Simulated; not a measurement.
TiAs:

```
CELL_PARAMETERS angstrom
3.68019 0.00000 0.00000
-1.84009 3.18714 0.00000
0.00000 0.00000 6.02367
ATOMIC_POSITIONS crystal
As 0.33333 0.66667 0.25000
As 0.66667 0.33333 0.75000
Ti 0.00000 0.00000 0.00000
Ti 0.00000 0.00000 0.50000
```

The cell is a database's computed one.

Base run:

```yaml
Program: an electronic-structure code
Functional: r2SCAN
Potentials_or_basis: all-electron LAPW, scalar-relativistic
Cutoff: 244 eV
Density_cutoff: 977 eV
Basis_error_allowed: 0.002 eV/atom
k_mesh: 8 × 8 × 5
Occupations: fermi-dirac, width 0.05 eV
Spin: no spin polarisation
```

Its results: pressure -0.2 GPa.

Q: The run is repeated on the same cell with these changes: functional from r2SCAN to PBEsol. What comes out?

A: Pressure -3.5 GPa.

Not every run made on this cell is shown here.

Of two timed runs behind this (inputs of 4 atoms), the shorter took 23 s of wall time and the longer 43 s, on 2 threads of Arm Neoverse V2 or Intel Xeon at 2.5 GHz (Skylake/Cascade Lake). The hosts were shared, and the program was a development build.
